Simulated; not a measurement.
A run on Ti₃C₂ that went wrong

Someone meant to compute Ti₃C₂ with PBE, plane waves and PAW and wrote this input.

```yaml
crystal:
  lattice:
    - [3.0666049652, 0.0, 0.0]
    - [-1.5333024826, 2.6557578032, 0.0]
    - [0.0, 0.0, 15.11715007]
  atoms:
    - { symbol: Ti, position: [0.3333333333, 0.6666666667, 0.84387771] }
    - { symbol: Ti, position: [0.6666666667, 0.3333333333, 0.34387771] }
    - { symbol: Ti, position: [0.6666666667, 0.3333333333, 0.15612229] }
    - { symbol: Ti, position: [0.3333333333, 0.6666666667, 0.65612229] }
    - { symbol: Ti, position: [0.0, 0.0, 0.0] }
    - { symbol: Ti, position: [0.0, 0.0, 0.5] }
    - { symbol: C, position: [0.6666666667, 0.3333333333, 0.91410376] }
    - { symbol: C, position: [0.3333333333, 0.6666666667, 0.41410376] }
    - { symbol: C, position: [0.6666666667, 0.3333333333, 0.58589624] }
    - { symbol: C, position: [0.3333333333, 0.6666666667, 0.08589624] }
basis:
  ecutwfc: 420
kpoints:
  mp_grid: { grid: [12, 12, 4] }
hamiltonian:
  xc: pbe
scf:
  occupations: { method: gaussian, width: 0.1 }
output:
  forces: true
  stress: true
  eigenvalues: true
magnetization:
  spin_orbit: true
```

Command:

```bash
dft run input.yaml --threads 2 --pin off --max-ram 5120MiB --backend cpu --events-out ev --progress --plain --runs-dir out
```

The program printed:

```text
Error: inconsistent input (magnetization.spin_orbit, magnetization.noncollinear): true requires noncollinear: true — spin–orbit coupling acts on 2-spinor wavefunctions; set both flags
```

Problem. What is the cause?
A. A cutoff far under the potentials' need
B. Fixed occupations on a metal
C. One k-point for a metal
D. Cartesian positions typed as fractional ones
E. Spin-orbit coupling without non-collinear spin

Solution. E. The coupling acts on two-component spinors. The cure is the spin-orbit key removed, as no coupling was intended (to keep it, non-collinear spin must be switched on).

The change to the input:

```diff
-magnetization:
-  spin_orbit: true
```

The mended run converges, with no gap, a pressure of 0.72 GPa.

The mended run took 22 s on 2 threads of Intel(R) Xeon(R) Processor @ 2.70GHz, with other jobs on the host, peak memory 0.64 GiB.